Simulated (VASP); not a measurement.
# TaAgO3 in VASP: one cell, several levels of theory

Aim: gap, levels, forces and stress of TaAgO3 in the database structure, under -4.1 % strain along z alone at fixed geometry. Runs: PBE, r2SCAN. The results are then set beside those of the unnamed code for the same cell.

The runs shown are made with VASP 6.6.1. PAW datasets, plane waves. Computed at 0 K without zero-point motion; spin polarisation is off.

### Step 1. Starting point

The cell comes from an earlier relaxation with r2SCAN in another program, then strained, with the atoms relaxed again.

The symmetry is P4/mmm (No. 123, tetragonal); conventional cell a = 3.958 Å, c = 3.795 Å, 11.89 Å³ an atom. Near Ta stand 6 O at 1.90–1.98 Å; near Ag stand 12 O at 2.74–2.80 Å; near O stand 2 Ta at 1.90 Å and 4 Ag at 2.80 Å; near O stand 2 Ta at 1.98 Å and 4 Ag at 2.74 Å.

As a file:

Space group P4/mmm (No. 123). a = 3.958 Å, b = 3.958 Å, c = 3.795 Å, α = 90.00°, β = 90.00°, γ = 90.00°
```json
{"atom": "Ta", "site": "1a", "symmetry": "4/mmm", "x": "0.0000", "y": "0.0000", "z": "0.0000"}
{"atom": "Ag", "site": "1d", "symmetry": "4/mmm", "x": "0.5000", "y": "0.5000", "z": "0.5000"}
{"atom": "O", "site": "1b", "symmetry": "4/mmm", "x": "0.0000", "y": "0.0000", "z": "0.5000"}
{"atom": "O", "site": "2f", "symmetry": "mmm.", "x": "0.0000", "y": "0.5000", "z": "0.0000"}
```

### Step 2. PBE

INCAR reads:

```
ENCUT = 520.000000
SIGMA = 0.020000
EDIFF = 1.00e-07
GGA = PE
PREC = Accurate
IBRION = -1
ISIF = 2
ISMEAR = -1
NBANDS = 28
NELM = 120
NSW = 0
LASPH = .TRUE.
LCHARG = .FALSE.
LWAVE = .FALSE.
LREAL = .FALSE.
```

KPOINTS reads:

```
KPOINTS created by Atomic Simulation Environment
0
Gamma
6 6 6
0 0 0
```

KPOINTS_OPT reads:

```
special points
4
Reciprocal
0.0000000000 0.0000000000 0.0000000000 1
0.0000000000 0.5000000000 0.0000000000 1
0.5000000000 0.5000000000 0.0000000000 1
0.5000000000 0.5000000000 0.5000000000 1
```

POSCAR reads:

```
Ta Ag O
 1.0000000000000000
     3.9576878905999999    0.0000000000000000    0.0000000000000000
     0.0000000000000000    3.9576878905999999    0.0000000000000000
     0.0000000000000000    0.0000000000000000    3.7950269183000001
 Ta  Ag  O
   1   1   3
Cartesian
  0.0000000000000000  0.0000000000000000  0.0000000000000000
  1.9788439452999997  1.9788439452999997  1.8975134591499998
  0.0000000000000000  0.0000000000000000  1.8975134591499998
  0.0000000000000000  1.9788439452999997  0.0000000000000000
  1.9788439452999997  0.0000000000000000  0.0000000000000000
```

The run uses the recommended PBE PAW datasets (40 valence electrons a neutral cell).

Launch:

```sh
$ mpirun -np 1 vasp_std
```

Printed to the terminal (iteration lines stand in OSZICAR):

```text
POSCAR found type information on POSCAR TaAgO
 POSCAR found :  3 types and       5 ions
 LDA part: xc-table for (Slater+PW92), standard interpolation
 POSCAR, INCAR and KPOINTS ok, starting setup
 FFT: planning ... GRIDC
 FFT: planning ... GRID_SOFT
 FFT: planning ... GRID
 WAVECAR not read
 entering main loop
 Start KPOINTS_OPT (optional k-point list driver)
k-point batch [1-4\4]
```

OSZICAR:

```text
N       E                     dE             d eps       ncg     rms          rms(c)
DAV:   1     0.332726804721E+03    0.33273E+03   -0.22058E+04  2240   0.145E+03
DAV:   2    -0.266075486334E+02   -0.35933E+03   -0.34674E+03  2584   0.392E+02
DAV:   3    -0.469977876054E+02   -0.20390E+02   -0.20231E+02  2656   0.952E+01
DAV:   4    -0.471878981830E+02   -0.19011E+00   -0.18998E+00  2520   0.986E+00
DAV:   5    -0.471895326911E+02   -0.16345E-02   -0.16343E-02  2616   0.878E-01    0.385E+01
DAV:   6    -0.392132556136E+02    0.79763E+01   -0.31227E+01  2348   0.428E+01    0.146E+01
DAV:   7    -0.390400040719E+02    0.17325E+00   -0.16032E+00  2368   0.108E+01    0.105E+01
DAV:   8    -0.389870285670E+02    0.52976E-01   -0.33947E-01  2480   0.490E+00    0.240E+00
DAV:   9    -0.389743148534E+02    0.12714E-01   -0.27341E-02  2480   0.132E+00    0.402E-01
DAV:  10    -0.389733802659E+02    0.93459E-03   -0.65419E-03  2456   0.592E-01    0.138E-01
DAV:  11    -0.389734923229E+02   -0.11206E-03   -0.29779E-04  2624   0.140E-01    0.572E-02
DAV:  12    -0.389734931620E+02   -0.83913E-06   -0.45995E-05  2476   0.572E-02    0.187E-02
DAV:  13    -0.389734936043E+02   -0.44227E-06   -0.16577E-05  2476   0.290E-02    0.847E-03
DAV:  14    -0.389734942599E+02   -0.65562E-06   -0.12996E-06  2520   0.860E-03    0.462E-03
DAV:  15    -0.389734941651E+02    0.94778E-07   -0.10626E-07  1512   0.238E-03
   1 F= -.38973494E+02 E0= -.38973494E+02  d E =-.928881E-13
       N       E                     dE             ncg
DAV:   1     0.289220004924E+04   -0.36432E+04      224
DAV:   2     0.156111038449E+04   -0.13311E+04      276
DAV:   3     0.149442484490E+04   -0.66686E+02      252
DAV:   4     0.149374677885E+04   -0.67807E+00      264
DAV:   5     0.149373911300E+04   -0.76658E-02      264
DAV:   6     0.149373892730E+04   -0.18570E-03      292
DAV:   7     0.149373892461E+04   -0.26869E-05      252
DAV:   8     0.149373892453E+04   -0.82483E-07      240
```

The lines after F= are the extra pass for the points of KPOINTS_OPT, at fixed density; their E is not a total energy.

OUTCAR, selected sections:

```text
k-points           NKPTS =     40   k-points in BZ     NKDIM =     40   number of bands    NBANDS=     28

   NELECT =      40.0000    total number of electrons

   dimension x,y,z NGX =    30 NGY =   30 NGZ =   28
   dimension x,y,z NGXF=    60 NGYF=   60 NGZF=   56

  energy-cutoff  :      520.00
  volume of cell :       59.44
      direct lattice vectors                 reciprocal lattice vectors
     3.957687891  0.000000000  0.000000000     0.252672780  0.000000000  0.000000000
     0.000000000  3.957687891  0.000000000     0.000000000  0.252672780  0.000000000
     0.000000000  0.000000000  3.795026918     0.000000000  0.000000000  0.263502742

 k-points in reciprocal lattice and weights: KPOINTS created by Atomic Simulation Env
   0.00000000  0.00000000  0.00000000       0.005
   0.16666667  0.00000000  0.00000000       0.019
   0.33333333  0.00000000  0.00000000       0.019
   0.50000000  0.00000000  0.00000000       0.009
   0.16666667  0.16666667  0.00000000       0.019
   0.33333333  0.16666667  0.00000000       0.037
   0.50000000  0.16666667  0.00000000       0.019
   0.33333333  0.33333333  0.00000000       0.019
[... 32 more k-points ...]

 E-fermi :   4.6504

 k-point     1 :       0.0000    0.0000    0.0000
  band No.  band energies     occupation
      1     -30.2381      2.00000
      2     -30.1491      2.00000
      3     -30.1491      2.00000
      4     -14.3563      2.00000
      5     -13.4970      2.00000
      6     -13.2228      2.00000
      7       0.7347      2.00000
      8       0.7347      2.00000
      9       1.1160      2.00000
     10       2.2844      2.00000
     11       2.3709      2.00000
     12       2.3729      2.00000
     13       2.4499      2.00000
     14       2.4499      2.00000
     15       2.4617      2.00000
     16       2.4617      2.00000
     17       2.6665      2.00000
     18       2.9419      2.00000
     19       2.9419      2.00000
     20       3.0336      2.00000
     21       5.8952      0.00000
     22       6.4184      0.00000
     23       6.4184      0.00000
     24       6.4271      0.00000
     25      10.8580      0.00000
     26      11.5934      0.00000
     27      16.3988      0.00000
     28      16.3988      0.00000

 k-point     2 :       0.1667    0.0000    0.0000
  band No.  band energies     occupation
      1     -30.2372      2.00000
      2     -30.1753      2.00000
      3     -30.1481      2.00000
      4     -14.2816      2.00000
      5     -13.4289      2.00000
      6     -13.0764      2.00000
      7       0.2420      2.00000
      8       0.6562      2.00000
      9       1.0093      2.00000
     10       1.6588      2.00000
     11       1.7097      2.00000
     12       1.8377      2.00000
     13       1.9018      2.00000
     14       2.4229      2.00000
     15       2.4793      2.00000
     16       2.7944      2.00000
     17       2.8397      2.00000
     18       3.0401      2.00000
     19       3.1030      2.00000
     20       3.2650      2.00000
     21       6.3739      0.00000
     22       6.5726      0.00000
     23       7.1042      0.00000
     24       7.1077      0.00000
     25      11.2482      0.00000
     26      12.2943      0.00000
     27      14.4653      0.00000
     28      16.2872      0.00000

 k-point     3 :       0.3333    0.0000    0.0000
  band No.  band energies     occupation
      1     -30.2353      2.00000
      2     -30.2269      2.00000
      3     -30.1462      2.00000
      4     -14.1785      2.00000
      5     -13.3686      2.00000
      6     -12.6007      2.00000
      7      -1.0642      2.00000
      8       0.5410      2.00000
      9       0.7945      2.00000
     10       0.8414      2.00000
     11       1.0581      2.00000
     12       1.1373      2.00000
     13       1.2042      2.00000
     14       2.5401      2.00000
     15       2.5745      2.00000
     16       2.6481      2.00000
     17       2.6821      2.00000
     18       3.5287      2.00000
     19       3.6101      2.00000
     20       3.8082      2.00000
     21       6.2828      0.00000
     22       7.9810      0.00000
     23       8.3290      0.00000
     24       8.3439      0.00000
     25      11.2424      0.00000
     26      12.2016      0.00000
     27      13.9817      0.00000
     28      16.1502      0.00000

 k-point     4 :       0.5000    0.0000    0.0000
  band No.  band energies     occupation
      1     -30.2524      2.00000
      2     -30.2343      2.00000
      3     -30.1453      2.00000
      4     -14.1417      2.00000
      5     -13.3512      2.00000
      6     -12.2950      2.00000
      7      -1.8165      2.00000
      8       0.4811      2.00000
      9       0.5348      2.00000
     10       0.7555      2.00000
     11       0.8281      2.00000
     12       0.8935      2.00000
     13       0.9453      2.00000
     14       2.5716      2.00000
     15       2.6054      2.00000
     16       2.6371      2.00000
     17       2.6530      2.00000
     18       3.7248      2.00000
     19       3.7937      2.00000
     20       4.0298      2.00000
     21       6.2362      0.00000
     22       8.9242      0.00000
     23       8.9442      0.00000
     24       9.2206      0.00000
     25      10.4768      0.00000
     26      11.5486      0.00000
     27      14.4548      0.00000
     28      16.1675      0.00000

 k-point     5 :       0.1667    0.1667    0.0000
  band No.  band energies     occupation
      1     -30.2362      2.00000
      2     -30.1745      2.00000
      3     -30.1740      2.00000
      4     -14.2126      2.00000
      5     -13.2840      2.00000
      6     -13.0012      2.00000
      7      -0.0135      2.00000
      8       0.3755      2.00000
      9       0.8868      2.00000
     10       0.8969      2.00000
     11       1.4656      2.00000
     12       1.7012      2.00000
     13       1.9594      2.00000
     14       2.2366      2.00000
     15       2.4528      2.00000
     16       2.6895      2.00000
     17       2.7977      2.00000
     18       3.0793      2.00000
     19       3.2711      2.00000
     20       3.3536      2.00000
     21       6.8621      0.00000
     22       7.0507      0.00000
     23       7.1148      0.00000
     24       7.8388      0.00000
     25      12.2330      0.00000
     26      12.4546      0.00000
     27      14.5450      0.00000
     28      14.5780      0.00000

[... the tables of k-points 6 to 40 left out ...]

  Total        4.2028477      4.2028477     11.3535690      0.0000000      0.0000000      0.0000000
  in kB      113.2807948    113.2807948    306.0166379      0.0000000      0.0000000      0.0000000
  external PRESSURE =     177.5260758 kB  Pullay stress =       0.0000000 kB

 POSITION                                       TOTAL-FORCE (eV/Angst)
 -----------------------------------------------------------------------------------
      0.00000      0.00000      0.00000         0.000000      0.000000      0.000000
      1.97884      1.97884      1.89751         0.000000      0.000000      0.000000
      0.00000      0.00000      1.89751         0.000000      0.000000      0.000000
      0.00000      1.97884      0.00000         0.000000      0.000000      0.000000
      1.97884      0.00000      0.00000         0.000000      0.000000      0.000000
 -----------------------------------------------------------------------------------
    total drift:                                0.000000     -0.000000      0.000000

  FREE ENERGIE OF THE ION-ELECTRON SYSTEM (eV)
  ---------------------------------------------------
  free  energy   TOTEN  =       -38.9734941651 eV

  energy  without entropy=      -38.9734941651  energy(sigma->0) =      -38.97349417
```

Hardware: 1 MPI rank of Intel Xeon Platinum 8488C, shared host.

The levels at the points of KPOINTS_OPT are read from vasprun.xml.

Band energies at the special points (eV, zero at the top of v, the last band that the electrons fill by count):

| point | v−1 | v | c | c+1 |
| --- | --- | --- | --- | --- |
| Γ | -1.21 | -1.12 | 1.74 | 2.26 |
| X | -0.36 | -0.12 | 2.08 | 4.77 |
| M | -0.53 | 0.00 | 4.85 | 4.85 |
| R | -0.49 | -0.48 | 3.46 | 6.28 |

PBE gives an indirect gap of 1.74 eV, from M to Γ; the least direct gap is 2.13 eV. The pressure is 17.75 GPa; the forces vanish within 0.01 eV/Å.

[end of part 1 of 2]

Wall-clock times with 5 atoms in the input: PBE single point, 49 s; r2SCAN single point, 2.6 min. They ran on one MPI rank of Intel Xeon Platinum 8488C. This isn't a like-for-like benchmark. The machines were shared with other jobs.
